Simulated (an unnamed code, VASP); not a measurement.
# Cross-check of B26P27H (V_B-H) between VASP and the unnamed code

One calculation is typed for both programs; each brings its own data sets. How far apart do they land? The cell is taken from a series of runs on this material, whose earlier steps may have relaxed, scaled, displaced or heated it; both programs get it as it stands.

Method: plane waves, with VASP 6.6.1 beside it; r2SCAN, in the unnamed code.

## (1) Set-up

The cell holds 54 atoms: 26 B, 27 P and 1 H. Its edges and angles: a = 9.623 Å, b = 9.623 Å, c = 9.623 Å, α = 60.0°, β = 60.0°, γ = 60.0°. It derives from BP (BP (F-43m)). Nearest the centre at fractional (0.667, 0.333, 0.667): H54 at 0.69 Å, P40 at 1.97 Å, P38 at 1.97 Å, P46 at 1.97 Å, P37 at 2.10 Å, B13 at 3.19 Å, B5 at 3.19 Å, B18 at 3.20 Å. The cell carries charge −2.

Structure file:

```xyz
54
Lattice="0.0000 6.8046 6.8046 6.8046 0.0000 6.8046 6.8046 6.8046 0.0000" Properties=species:S:1:pos:R:3 pbc="T T T"
B     6.8102    0.0122    6.8104
B     2.2759    2.2778    0.0031
B     4.5508    4.5458    0.0163
B     2.2729    0.0191    2.2732
B     4.5560    9.0936    9.0648
B     6.8047    4.5464    2.2704
B     4.5428    0.0185    4.5434
B     6.8106    2.2798    4.5393
B     9.0772    4.5460    4.5468
B     0.0029    2.2779    2.2760
B     9.0772    4.5475    9.0775
B    11.3427    6.8115    9.0769
B     9.0644    9.0944    4.5560
B     4.5369    4.5435    4.5371
B     6.8018    6.7912    4.5208
B     4.5388    2.2799    6.8108
B     6.8077    4.5471    6.8079
B     9.0728    6.8208    6.8248
B     0.0165    4.5465    4.5503
B     9.0767    6.8115   11.3429
B    11.3352    9.0774   11.3353
B     2.2701    4.5466    6.8046
B     4.5210    6.7912    6.8021
B     4.5464    4.5459    9.0774
B     6.8246    6.8205    9.0737
B     9.0790    9.0726    9.0792
P     3.4028    3.4021    3.4031
P     5.6741    5.6694    3.3962
P     7.9390    7.9505    3.4136
P     5.6731    3.4078    5.6735
P     7.9420    5.6843    5.6777
P    10.1999    7.9507    5.6776
P     7.9412    3.4099    7.9415
P    10.2078    5.6802    7.9317
P    12.4779    7.9486    7.9406
P     3.3961    5.6695    5.6744
P     5.5964    7.8593    5.5966
P     7.9429   10.2359    5.6899
P     5.6776    5.6841    7.9425
P     7.9510    7.9606    7.9524
P    10.2053   10.2174    7.9458
P     7.9313    5.6801   10.2083
P    10.2070    7.9504   10.2073
P    12.4830   10.2169   10.2182
P     3.4135    7.9504    7.9392
P     5.6892   10.2357    7.9441
P     7.9452   12.4844    7.9452
P     5.6775    7.9504   10.2006
P     7.9457   10.2172   10.2058
P    10.2112   12.4865   10.2115
P     7.9405    7.9485   12.4781
P    10.2180   10.2166   12.4831
P    12.4789   12.4824   12.4788
H     6.4461    8.6039    6.4424
```

## (2) the unnamed code: single point, r2SCAN

The unnamed code runs on its PAW soft_1 files.

With cell and atoms fixed, the geometry can't cause a difference; cores, projectors, grids and the points listed under the comparison can.

Contents of input.yaml:

```yaml
crystal:
  checkpoint: "../qm2_M2.relax.run"
  host: checkpoint
total_charge: -2
basis:
  ecutwfc: 500
  xc_grid: 2
hamiltonian:
  xc: r2scan
  pseudopotentials: { kind: paw, paw: { folder: soft_1 } }
kpoints:
  mp_grid: { grid: [2, 2, 2], shift: [0.5, 0.5, 0.5] }
magnetization:
  spin_polarized: true
  initial_magnetization: 2
  spin_locking: { lock_magnetization: hard }
scf:
  occupations: { method: fixed }
  max_iter: 60
output:
  forces: true
  eigenvalues: true
  charged_corrections:
    epsilon: 9.31
    static_epsilon: 9.42
    defect_position: [0.666667, 0.333333, 0.666667]
  eigenstates: { localisation: true }
  populations: true
  efg: {}
checkpoint:
  read: "../qm2_M2.relax.run"
  write: "../qm2_M2.point.run"
  compress: false
  write_wavefunctions: false
  write_every: 100000
```

Started as:

```console
> dft run input.yaml --threads 4 --pin off --max-ram 7536MiB --backend cpu --events-out ev --progress --plain --runs-dir out
```

Numbers of over 12 decimals in the logs are rounded to 6 here.

What it wrote:

```text
Warning: This run holds its total moment fixed (magnetization.spin_locking.lock_magnetization: hard) and mixes its density by anderson or broyden (scf.mixing.algorithm, typed or taken by auto). Slabs with a fixed moment have converged under broyden above another state at the same moment, at the default mixing steps and at smaller ones, and under scf.lower_state_search: standard, light or off a state that such a mixer [...]
crystal.checkpoint: the structure is that of <dir>, a `relax` run, at its step 11: its result, under r2scan at a charge of -2 e; 54 atoms read, 0 with a starting moment; crystal.structure_sha256 for this input is
Engine: dft, aarch64-unknown-linux-gnu
Pseudopotentials: kind: paw
Pseudopotential: B, paw, valence charge 3, recommended cutoff 500 eV (meta_gga), soft_1/B.paw
Pseudopotential: P, paw, valence charge 5, recommended cutoff 500 eV (meta_gga), soft_1/P.paw
Pseudopotential: H, paw, valence charge 1, recommended cutoff 500 eV (meta_gga), soft_1/H.paw
Functional definition: r2SCAN
  parameter k0 = 0.174
  parameter k1 = 0.065
  parameter a1 = 4.9479
  exchange = r2scan_x(k0 = k0, k1 = k1, a1 = a1)
  correlation = r2scan_c
Crystal: 54 atoms, lattice volume = 630.129 Å³
Basis set: ecut = 500 eV, 16049 PW (Γ), exchange–correlation on 144×144×144 points (8 copies of the dense FFT grid, shifted against one another)
Bands: 163, of which v1, the nominal top of the filled ones, is band 108 counted from 1 (107 counted from 0)
Symmetry: 1 space group operations
Space group: P1 (ITA 1), of the structure as read, at distance tolerance 8.6e-5 Å
Magnetic group: BNS 1.1 (UNI 1), of the structure as read, at distance tolerance 8.6e-5 Å
k-points: 4 of 8 (time reversal used)
Non-local potential: B, projectors of the file, l = 0: 2, l = 1: 2, l = 2: 1
Non-local potential: P, projectors of the file, l = 0: 2, l = 1: 2, l = 2: 1
Non-local potential: H, projectors of the file, l = 0: 2, l = 1: 1
PAW form: soft (Blöchl's): semilocal exchange-correlation on the pseudo side does not see the compensation charge
PAW frozen core: B, regenerated for the run's functional (the file was generated under x = pbe(κ = 0.804, μ = 0.219515), c = pbe(β = 0.066725))
PAW frozen core: P, regenerated for the run's functional (the file was generated under x = pbe(κ = 0.804, μ = 0.219515), c = pbe(β = 0.066725))
PAW one-centre angular grid: B, 302 points (default); XC on 223 of its mesh's 2233 points in the sphere
PAW one-centre angular grid: P, 302 points (default); XC on 160 Gauss nodes
PAW one-centre angular grid: H, 302 points (default); XC on 160 Gauss nodes
Initial density: read from a saved state, or passed on in memory by an earlier SCF of this step, an earlier step, the calling program or the single point that the run made first
Stability of the state it starts from, as read at its close in the collinear treatment: not read, because the mixer in use, unlike msr1, does not test its closes by its own steps (another_mixer); its run was given moments
Starting moments: Σ|m| = 2 μB on 54 of 54 sites; this step starts from the density that it was given
Initial wavefunctions: those read from a saved state, or passed on in memory by an earlier step or the calling program
Functional: x = r2scan, c = r2scan; τ floored in thin density (d = 2e-4 eV/Å³)
SCF iter   1: F=—  HF=-24585.875852 eV  |F-HF|=—  |Δ(HF+E_count)|=         —  Δρ=4.59e-7 (↑3.95e-7 ↓4.59e-7)  dr2=4.75e-9  dr2_τ=2.02e-11  dr2_m=2.79e-11  M=2.000 μB ∫|m|=2.022 μB  β_m=1.20  ethr=7.00e-12  ⟨swp⟩=3.8  Hψ=3074  notcnv=0
preconditioner: auto → Resta (q_TF=auto, 2.282 Å⁻¹)  ε∞=4.7  [insulator: Δε(μ)=0.106 eV  Ē_g=11.379 eV  n_scr=136 (ndim 8)  ℏωp=21.7 eV  f_vac=0.000  ε∞_Penn≈4.7]
spin=Collinear: Resta preconditioning applied to the charge; magnetization (m = ρ↑ − ρ↓) channel mixes plain (no charge-response kernel on spin).
SCF iter   2: F=-24585.875852 eV  HF=-24585.875852 eV  |F-HF|=5.38e-10  |Δ(HF+E_count)|=  7.60e-10  Δρ=3.36e-7 (↑3.17e-7 ↓3.36e-7)  dr2=2.71e-9  dr2_τ=1.09e-11  dr2_m=2.51e-12  M=2.000 μB ∫|m|=2.022 μB  ethr=2.20e-12  ⟨swp⟩=2.5  Hψ=2035  notcnv=0
SCF 1 converged in 2 iterations: F = -24585.875852 eV  dr2 = 2.71e-9
  greatest PAW one-centre occupation: 0.787 electrons in one spin orbital (limit 2), on the P atom at site 39 (counted from 0), in its partial waves of l = 0
[...]
atom  54  H  V_zz =    +1.457146   η = 0.0327   by run symmetry: allowed
            electrostatic potential = -43.532155 V   contact ρ = 2.839228 e/Å³   contact ρ_s (e/Å³): all electrons +0.013294, valence +0.013336
--- Charged-cell corrections in eV (Makov–Payne, q = -2.000 e, ε = 9.310 of the electrons, 9.420 with the ions) ---
  F (periodic)     = -24585.875852  (uncorrected; the corrections below are reported, never added to it)
  E_corr1          = +1.042146  (monopole, q²α_M/2εL)
  F Makov-Payne    = n/a  (the rows are of the electrons' constant alone; dft place-levels tells what screens the charge)
  no potential alignment in this run, which stands beside a crystal: run the host's input off dft write-host-input, and read the two finished runs by dft place-levels (neither reads a slab, a wire or a sheet, whose cell leaves a vacuum)
--- Band table (eV; the first three rows and the last of 8) ---
  k-point 0 ↑: bands = [... 104 lower, 8.4070, 8.4235, 9.6727, 9.7141, 10.7992, 10.9054, 10.9073, 11.1722, ... 51 higher]
  k-point 1 ↑: bands = [... 104 lower, 8.2070, 8.3901, 8.6213, 9.4840, 10.7562, 11.6511, 11.7401, 11.7709, ... 51 higher]
  k-point 2 ↑: bands = [... 104 lower, 8.2153, 8.4232, 8.6635, 9.4501, 10.7537, 11.6441, 11.7435, 11.7760, ... 51 higher]
  k-point 3 ↓: bands = [... 104 lower, 8.2659, 8.5925, 9.0039, 9.8657, 10.8421, 11.6953, 11.7987, 11.8311, ... 51 higher]
--- Löwdin populations: 54 sites ---
  site symbol       q [e]    m [muB]
     0      B      3.6602     0.0150
     1      P      4.3250     0.0399
     2      B      3.6628     0.0202
     3      P      4.3129     0.0364
     4      B      3.6588     0.0207
     5      P      4.3238     0.0159
     6      B      3.6643     0.0202
     7      P      4.3278     0.0211
     8      B      3.6519     0.0333
     9      P      4.3239     0.0157
    10      B      3.6614     0.0129
    11      P      4.3240     0.0116
    12      B      3.6675     0.0179
    13      P      4.3285     0.0168
    14      B      3.6598     0.0159
    15      P      4.3159     0.0385
    16      B      3.6631     0.0203
    17      P      4.3269     0.0218
    18      B      3.6628     0.0202
    19      P      4.3129     0.0361
    20      B      3.6612     0.0141
    21      P      4.3714     0.0259
    22      B      3.6629     0.0176
    23      P      4.6504     0.2733
[...]
46      P      4.3336     0.0179
    47      B      3.6631     0.0203
    48      P      4.3268     0.0219
    49      B      3.6559     0.0270
    50      P      4.3239     0.0171
    51      B      3.6593     0.0162
    52      P      4.3229     0.0138
    53      H      0.9724     0.0089
  spilling = 0.009318 (of n_electrons = 216.000000)
```

Run time: 56 s. Hardware: 4 threads of Arm Neoverse V1, shared host; peak memory 2.9 GiB.

## (3) VASP: single point, r2SCAN

The same cell, functional and mesh now go to VASP, with its own data sets.

Lines of VASP's logs that name or quote its potential files are left out.

Contents of INCAR:

```
SYSTEM = B26P27H
PREC = Accurate
ENCUT = 460
EDIFF = 1E-06
NELM = 200
ISMEAR = 0
SIGMA = 0.01
LREAL = Auto
ALGO = Normal
METAGGA = R2SCAN
LASPH = .TRUE.
NELECT = 216
NBANDS = 152
ISPIN = 2
MAGMOM = 0.01 0.01 0.01 0.01 0.02 0.01 0.01 0.01 0.01 0.01 0 0.01 0.02 0.01 0.01 0.01 0.01 0.02 0.01 0.01 0.01 0.01 0.01 0.01 0.02 0.01 0.02 0.01 0.01 0.01 0.01 0 0.01 0.02 0.01 0.01 0 0.09 0.01 0.06 0.01 0.02 0.01 0.01 0.01 0.1 0.01 0 0.01 0.01 0.01 0.01 0.01 0
LORBIT = 11
LWAVE = .FALSE.
LCHARG = .FALSE.
ISIF = 2
ISYM = 0
NUPDOWN = 2
GGA_COMPAT = .FALSE.
LMIXTAU = .TRUE.
KPAR = 4
```

Contents of POSCAR:

```
B26P27H
1.0
    0.0000000000      6.8045562257      6.8045562257
    6.8045562257      0.0000000000      6.8045562257
    6.8045562257      6.8045562257      0.0000000000
B P H
26 27 1
Direct
    0.0009122108      0.9999467909      0.0008861129
    0.0003735290      0.0000878467      0.3343762383
    0.0008278260      0.0015644163      0.6672256714
    0.0014245517      0.3326443145      0.0013859144
    0.9995033237      0.3326594129      0.3368980217
    0.0008864546      0.3327667796      0.6672527556
    0.0014043278      0.6662989111      0.0013085624
    0.0006183711      0.6664762781      0.3344169296
    0.0011433638      0.6670531603      0.6669349065
    0.3344048906      0.0000793085      0.0003520927
    0.3341716414      0.9998557113      0.3341333150
    0.3340202536      0.9999210561      0.6670032077
    0.3369772750      0.3325672036      0.9995355382
    0.3338652948      0.3329035012      0.3338423542
    0.3314129646      0.3329671629      0.6666214519
    0.3344718748      0.6664521600      0.0005781031
    0.3341357929      0.6663616984      0.3341017206
    0.3360145436      0.6669620545      0.6663786493
    0.6672231229      0.0014962090      0.0009320536
    0.6670304634      0.9999274352      0.3339885466
    0.6670132818      0.9988204947      0.6670097957
    0.6672768214      0.3327225383      0.0008969400
    0.6666367525      0.3330075036      0.3313944838
    0.6669746515      0.6670420770      0.0010937161
    0.6664351385      0.6670377058      0.3359052206
    0.6666714692      0.6676161604      0.6666384565
    0.2500063105      0.2501100770      0.2499609720
    0.2492113835      0.2498988568      0.5839620119
    0.2516753287      0.2499912855      0.9167331286
    0.2504303371      0.5833445613      0.2503794373
    0.2513005216      0.5831002200      0.5840592597
    0.2519245724      0.5824620153      0.9165204100
    0.2505784712      0.9165051995      0.2505395281
    0.2501296648      0.9155117993      0.5846296008
    0.2506621153      0.9162869934      0.9174696037
    0.5840028561      0.2499163225      0.2491815462
    0.5775189324      0.2449625373      0.5774810319
    0.5865821420      0.2496006874      0.9176872651
    0.5840912783      0.5831361310      0.2512434848
    0.5850484768      0.5836404126      0.5848455757
    0.5847447000      0.5829665257      0.9168025103
    0.5846836986      0.9155270930      0.2500630709
    0.5842220127      0.9158431425      0.5841743109
    0.5843201683      0.9173462646      0.9171657273
    0.9167513270      0.2499988065      0.2516437353
    0.9178129758      0.2496591064      0.5864282653
    0.9173618881      0.2502738297      0.9173533733
    0.9165561656      0.5825271029      0.2518338611
    0.9168374836      0.5830148045      0.5846863832
    0.9175353481      0.5831572067      0.9174842126
    0.9174844909      0.9163034269      0.2506308823
    0.9171556821      0.9173672683      0.5842805196
    0.9172070101      0.9166864934      0.9172122079
    0.6319478264      0.3148341050      0.6324806782
```

Contents of KPOINTS:

```
Points of the shifted mesh
8
Reciprocal
 0.2500000000  0.2500000000  0.2500000000 1
 0.2500000000  0.2500000000  0.7500000000 1
 0.2500000000  0.7500000000  0.2500000000 1
 0.2500000000  0.7500000000  0.7500000000 1
 0.7500000000  0.2500000000  0.2500000000 1
 0.7500000000  0.2500000000  0.7500000000 1
 0.7500000000  0.7500000000  0.2500000000 1
 0.7500000000  0.7500000000  0.7500000000 1
```

The projector-augmented-wave data sets are B, P and H (PBE family, release 64).

Started as:

```console
> mpirun -np 8 vasp_std
```

What it wrote:

```text
[banner, memory and clock lines left out]
running    8 mpi-ranks, on    1 nodes
[...]
|                                                                             |
|           W    W    AA    RRRRR   N    N  II  N    N   GGGG   !!!           |
|           W    W   A  A   R    R  NN   N  II  NN   N  G    G  !!!           |
|           W    W  A    A  R    R  N N  N  II  N N  N  G       !!!           |
|           W WW W  AAAAAA  RRRRR   N  N N  II  N  N N  G  GGG   !            |
|           WW  WW  A    A  R   R   N   NN  II  N   NN  G    G                |
|           W    W  A    A  R    R  N    N  II  N    N   GGGG   !!!           |
|                                                                             |
|     For optimal performance we recommend to set                             |
|       NCORE = 2 up to number-of-cores-per-socket                            |
|     NCORE specifies how many cores store one orbital (NPAR=cpu/NCORE).      |
|     This setting can greatly improve the performance of VASP for DFT.       |
[...]
DAV:   5    -0.494346906656E+03   -0.32242E-01   -0.32144E-01  6048   0.112E+00BRMIX: very serious problems
 the old and the new charge density differ
 old charge density:   214.00000 new  216.00000
BRMIX: very serious problems
 the old and the new charge density differ
 old charge density:   214.00000 new  216.00000
BRMIX: very serious problems
 the old and the new charge density differ
 old charge density:   214.00000 new  216.00000
BRMIX: very serious problems
 the old and the new charge density differ
 old charge density:   214.00000 new  216.00000
    0.412E+01
DAV:   6    -0.463894417163E+03    0.30452E+02   -0.27450E+01  5528   0.111E+01    0.251E+01
DAV:   7    -0.435447644965E+03    0.28447E+02   -0.62760E+00  5968   0.594E+00    0.537E+00
DAV:   8    -0.440893355979E+03   -0.54457E+01   -0.10034E+01  5256   0.759E+00    0.255E+00
DAV:   9    -0.442855386096E+03   -0.19620E+01   -0.10882E+00  5512   0.299E+00    0.148E+00
[...]
DAV:  18    -0.442989354057E+03    0.10449E-05   -0.16827E-06  3696   0.433E-03    0.294E-03
DAV:  19    -0.442989358207E+03   -0.41493E-05   -0.17433E-06  3608   0.439E-03    0.121E-03
DAV:  20    -0.442989358240E+03   -0.33360E-07   -0.15921E-07  2888   0.116E-03
   1 F= -.44298936E+03 E0= -.44298922E+03  d E =-.268465E-03  mag=     2.0000
```

Parts of OUTCAR (step 3):

```text
  FREE ENERGIE OF THE ION-ELECTRON SYSTEM (eV)
  ---------------------------------------------------
  free  energy   TOTEN  =      -442.9893582399 eV

  energy  without entropy=     -442.9890897753  energy(sigma->0) =     -442.98922401

 magnetization (x)
# of ion       s       p       d       tot
------------------------------------------
    1        0.004   0.001   0.000   0.004
    2        0.005   0.001   0.000   0.006
    3        0.003   0.018   0.000   0.021
    4        0.005   0.002   0.000   0.007
    5        0.003   0.018   0.000   0.022
    6        0.004   0.001   0.000   0.005
    7        0.006   0.001   0.000   0.007
    8        0.004   0.001   0.000   0.005
    9        0.005   0.002   0.000   0.007
   10        0.005   0.001   0.000   0.007
   11        0.005   0.000   0.000   0.005
   12        0.005   0.001   0.000   0.005
   13        0.004   0.021   0.000   0.025
[...]
--------------------------------------------------
tot          0.216   0.629   0.000   0.845

[... 1 further part left out ...]
```

The cell is charged against a uniform background.

The run ends at a pressure of 5.87 GPa, with forces up to 0.17 eV/Å.

## (4) Differences

Known differences besides the potentials themselves: VASP starts from the moments at which the unnamed code ended; VASP keeps PBE cores, the unnamed code makes them for the functional; fixed occupations in the unnamed code, narrow Gaussian smearing in VASP; the cutoff is 500 eV in the unnamed code and 460 eV in VASP (PREC = Accurate, projectors in real space); site moments are counted in spheres of each program's own size. Total energies have different zeros and are not compared.

Both answers:

| quantity | unnamed code | VASP | difference |
| --- | --- | --- | --- |
| total moment, fixed by the input (μB) | 2.00 | 2.00 | 0.00 |
| moment on P46 (μB) | 0.10 | 0.16 | -0.06 |
| moment on P38 (μB) | 0.09 | 0.11 | -0.02 |
| moment on P40 (μB) | 0.06 | 0.11 | -0.04 |

Forces on 7 of the 54 atoms, those with the largest forces and the largest differences (eV/Å; atoms numbered as in POSCAR):

| atom | unnamed code x, y, z | VASP x, y, z |
| --- | --- | --- |
| B3 | -0.005, 0.004, 0.003 | -0.007, -0.001, -0.081 |
| B18 | -0.001, 0.000, 0.001 | -0.064, 0.082, -0.098 |
| B19 | 0.000, -0.001, 0.001 | 0.085, 0.048, -0.064 |
| P34 | 0.003, -0.002, -0.003 | 0.027, -0.045, 0.116 |
| P40 | 0.003, -0.003, -0.002 | -0.075, -0.019, 0.155 |
| P46 | 0.004, 0.003, -0.003 | 0.054, -0.063, 0.129 |
| H54 | -0.014, -0.010, -0.010 | -0.038, 0.002, -0.073 |

The forces differ by 31 meV/Å r.m.s., where the r.m.s. force is 0.003 eV/Å in the unnamed code and 0.031 eV/Å in VASP: the atoms lie near their places of rest in the unnamed code, so a percentage would say little (all taken over all components). The cell carries a charge of -2 e against a uniform background, so its pressure also hangs on how the neutralising background is counted, and in a defect's cell a gap may be the spacing between its levels.

## (5) Results

| Item | Value |
| --- | --- |
| r.m.s. force difference (single point, r2SCAN) | 31 meV/Å |

The r.m.s. force difference is 31 meV/Å (single point, r2SCAN), beyond the 12 meV/Å picked in this series as the mark of a large difference. What causes the difference of the single point, r2SCAN pair stays open here. How closely two codes agree says nothing of how well the functional describes the real material.

[Lines on the potential files, build, host, timing and source positions are cut from VASP's logs without a mark.]

[Logs are printed without paths, hosts, clocks, repeated set-up lines and the standing remarks that a program may print on its own settings, such as how far it seeks lower states.]

[Hosts, paths, dates, database ids (printed as entryN), source tags and the programs' standing remarks are cut or masked in the printed files.]

[VASP runs that did not converge can be left out without a line of their own.]
